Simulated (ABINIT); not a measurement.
# ZrS2 (P-3m1) in ABINIT: notebook, part 2 of 2

ABINIT 10.8.3 (patched build). Earlier steps stand in the parts before.

## (3) Relaxation of cell and atoms, LDA

The input, run.abi:

```
# Pseudopotentials
pp_dirpath "./"
pseudos "Zr.LDA_PW-JTH.xml, S.LDA_PW-JTH.xml"

# Structure
acell 3.6913825498 3.6913825498 6.04107701 Angstrom
rprim
     1.0000000000     0.0000000000     0.0000000000
    -0.5000000000     0.8660254038     0.0000000000
     0.0000000000     0.0000000000     1.0000000000
ntypat 2
znucl 40 16
natom 3
typat 1 2 2
xred
     0.0000000000     0.0000000000     0.0000000000
     0.3333333333     0.6666666667     0.2379099700
     0.6666666667     0.3333333333     0.7620900300
chkprim 0
chksymtnons 0
tolsym 1.0e-6

# Plane-wave basis
ecut 20.0
pawecutdg 40.0

# k points
kptopt 1
ngkpt 8 8 5
nshiftk 1
shiftk 0.0 0.0 0.0

# Exchange and correlation
ixc 7

# Bands and occupations
nband 16
occopt 3
tsmear 0.00183747

# SCF cycle
nstep 100
tolvrs 1.0e-9

# Output
iomode 3
prtwf 0
prtden 0
prteig 0
prtebands 0

# Relaxation
ionmov 22
ntime 60
tolmxf 0.0005
optcell 2
dilatmx 1.08
ecutsm 0.5
```

Potentials or basis: JTH PAW LDA v2.0.

On the command line:

```console
$ abinit run.abi > log 2>&1
```

run.abo:

```text
.Version 10.8.3 of ABINIT
 Symmetries : space group P-3 m 1 (#164); Bravais hP (primitive hexag.)
================================================================================
 Values of the parameters that define the memory need of the present run
     intxc =       0    ionmov =      22      iscf =      17    lmnmax =      18
     lnmax =       6     mgfft =      50  mpssoang =       3    mqgrid =    3511
     natom =       3  nloc_mem =       2    nspden =       1   nspinor =       1
    nsppol =       1      nsym =      12    n1xccc =       1    ntypat =       2
    occopt =       3   xclevel =       1
       mpw =        2617          nfft =       51200          nkpt =          40
 PAW method is used; the additional fine FFT grid is defined by:
   mgfftf=        72    nfftf =    145800
================================================================================
================================================================================

--------------------------------------------------------------------------------
------------- Echo of variables that govern the present computation ------------
--------------------------------------------------------------------------------
 -outvars: echo values of preprocessed input variables --------
            acell      6.9757020451E+00  6.9757020451E+00  1.1415981054E+01 Bohr
              amu      9.12240000E+01  3.20660000E+01
          chkprim           0
      chksymtnons           0
          dilatmx      1.08000000E+00
             ecut      2.00000000E+01 Hartree
           ecutsm      5.00000000E-01 Hartree
           ionmov          22
              ixc           7
         kptrlatt        8    0    0      0    8    0      0    0    5
          kptrlen      5.58056164E+01
            natom           3
            nband          16
            ngfft          32      32      50
          ngfftdg          45      45      72
             nkpt          40
            nstep         100
             nsym          12
            ntime          60
           ntypat           2
           occopt           3
          optcell           2
        pawecutdg      4.00000000E+01 Hartree
           prtden           0
        prtebands           0
[... 1185 lines left out ...]
      occupation numbers for kpt#   1
   2.00000    2.00000    2.00000    2.00000    2.00000    2.00000    2.00000    2.00000
   2.00000    1.99984    1.99984    1.98513    0.00000    0.00000    0.00000    0.00000
 prteigrs : prtvol=0 or 1, do not print more k-points.

--- !EnergyTerms
iteration_state     : {dtset: 1, itime: 10, icycle: 1, }
comment             : Components of total free energy in Hartree
kinetic             :  2.09181588065491E+01
hartree             :  1.57438194690993E+01
xc                  : -1.40490840140810E+01
Ewald energy        : -5.05576516939412E+01
psp_core            :  1.17964182236958E+00
local_psp           : -5.68672310029179E+01
PAW spherical_terms :  1.50426977634768E+01
internal            : -6.85896488494453E+01
'-kT*entropy'       : -2.85044449502179E-06
total_energy        : -6.85896516998898E+01
total_energy_eV     : -1.86641950488301E+03
...

--- !EnergyTermsDC
iteration_state     : {dtset: 1, itime: 10, icycle: 1, }
comment             : '"Double-counting" decomposition of free energy'
band_energy         : -6.62281235637025E+00
Ewald energy        : -5.05576516939412E+01
psp_core            :  1.17964182236958E+00
xc_dc               : -1.45991847036397E+01
PAW spherical_terms :  2.01035442180246E+00
internal            : -6.85896525097792E+01
'-kT*entropy'       : -2.85044449502179E-06
total_energy_dc     : -6.85896553602237E+01
total_energy_dc_eV  : -1.86641960448577E+03
...

--- !EnergyTermsWithPAWCore
iteration_state     : {dtset: 1, itime: 10, icycle: 1, }
comment             : 'Components of total free energy, including PAW core contributions'
Total energy        : -4.39107634599989E+03
Total energy DC     : -4.39107634966022E+03
Total energy (eV)   : -1.19487274486594E+05
Total energy DC (eV): -1.19487274586197E+05
...

 rms coord change=  8.1862E-03   atom, delta coord (reduced):
     1       -0.000000000000      0.000000000000     -0.000000000000
     2        0.000000000000      0.000000000000      0.017365542076
     3        0.000000000000      0.000000000000     -0.017365542076

 Cartesian components of stress tensor (hartree/bohr^3)
  sigma(1 1)=  1.51087849E-06  sigma(3 2)=  0.00000000E+00
  sigma(2 2)=  1.51087839E-06  sigma(3 1)=  0.00000000E+00
  sigma(3 3)= -1.23659892E-06  sigma(2 1)=  0.00000000E+00

-Cartesian components of stress tensor (GPa)         [Pressure= -1.7507E-02 GPa]
- sigma(1 1)=  4.44515799E-02  sigma(3 2)=  0.00000000E+00
- sigma(2 2)=  4.44515770E-02  sigma(3 1)=  0.00000000E+00
- sigma(3 3)= -3.63819962E-02  sigma(2 1)=  0.00000000E+00

== END DATASET(S) ==============================================================
================================================================================

 -outvars: echo values of variables after computation  --------
            acell      6.8034809940E+00  6.8034809941E+00  1.0709700103E+01 Bohr
           etotal     -6.8589655360E+01
            fcart      1.3192487912E-28  7.6166864470E-29 -3.6140072416E-20
                      -1.8469483076E-28 -1.9803384762E-28  4.6532069721E-04
                       5.2769951647E-29  1.2186698315E-28 -4.6532069721E-04
            rprim      1.0000000000E+00  0.0000000000E+00  0.0000000000E+00
                      -4.9999999999E-01  8.6602540379E-01  0.0000000000E+00
                       0.0000000000E+00  0.0000000000E+00  1.0000000000E+00
           strten      1.5108784906E-06  1.5108783918E-06 -1.2365989153E-06
                       0.0000000000E+00  0.0000000000E+00  0.0000000000E+00
           xangst     -2.5775991227E-27  3.4790843985E-27 -4.9309809454E-18
                      -5.8580047289E-17  2.0786036291E+00  1.4467303704E+00
                       1.8001235472E+00  1.0393018146E+00  4.2205988560E+00
             xred     -1.5803048897E-28  1.1158402528E-27 -8.7007137726E-19
                       3.3333333333E-01  6.6666666667E-01  2.5527551208E-01
                       6.6666666667E-01  3.3333333333E-01  7.4472448792E-01
 Calculation completed.
```

Hardware: 1 thread of Arm Neoverse V1, shared host.

Results:

| Property | Result |
| --- | --- |
| Free energy | -1866.4196 eV |
| Relaxed volume | 21.21 Å³/atom |
| Relaxed cell | a = 3.600 Å, b = 3.600 Å, c = 5.667 Å, α = 90.00°, β = 90.00°, γ = 120.00° |
| Space group after relaxing (to 0.05 Å) | P-3m1 (No. 164) |
| Energy gained by relaxing | 28.0 meV/atom |
| Ionic steps | 10 |
| Pressure after relaxing | 0.0 GPa |
| Largest force after relaxing | 0.024 eV/Å |
| Band gap on the k mesh | 0.55 eV, indirect (least direct gap 1.31 eV) |
| Valence electrons inside the program's atomic spheres | Zr 8.97; S 3.61 |

Forces in eV/Å, atoms in the order of the input:
```
Zr   0.000  0.000  0.000
S    0.000  0.000  0.024
S    0.000  0.000 -0.024
```

Stress tensor (GPa, compression positive):
```
-0.04  0.00  0.00
 0.00 -0.04  0.00
 0.00  0.00  0.04
```

Step by step:
```csv
step,energy change (eV),largest force (eV/Å),pressure (GPa),volume (Å³)
1,0.0000,0.3141,-4.57,71.29
2,-0.0264,0.1255,-3.21,70.30
3,-0.0602,0.2032,0.02,67.27
4,-0.0667,0.0967,0.14,66.24
5,-0.0702,0.0070,-0.04,65.61
6,-0.0753,0.0565,-0.24,64.72
7,-0.0779,0.1774,0.05,62.01
8,-0.0811,0.0431,-0.30,64.21
9,-0.0826,0.0076,-0.20,64.07
10,-0.0839,0.0239,-0.02,63.62
```

Final structure:
```yaml
crystal:
  lattice:
    - [3.60025, 0.00000, 0.00000]
    - [-1.80012, 3.11791, 0.00000]
    - [0.00000, 0.00000, 5.66733]
  atoms:
    - { symbol: Zr, position: [0.00000, 0.00000, 0.00000] }
    - { symbol: S, position: [0.33333, 0.66667, 0.25528] }
    - { symbol: S, position: [0.66667, 0.33333, 0.74472] }
```

Levels at points of the mesh, in eV from the valence-band top:
| k point | band 9 | band 10 | band 11 | band 12 | band 13 | band 14 | band 15 | band 16 |
| --- | --- | --- | --- | --- | --- | --- | --- | --- |
| (0.00, 0.00, 0.00) | -3.09 | -0.23 | -0.23 | 0.00 | 1.31 | 1.31 | 2.02 | 4.68 |
| (0.50, 0.00, 0.00) | -2.85 | -2.74 | -2.27 | -1.50 | 0.74 | 3.19 | 3.55 | 5.81 |

Caveat: an odd mesh through Γ misses points on the zone boundary, where band edges often lie.
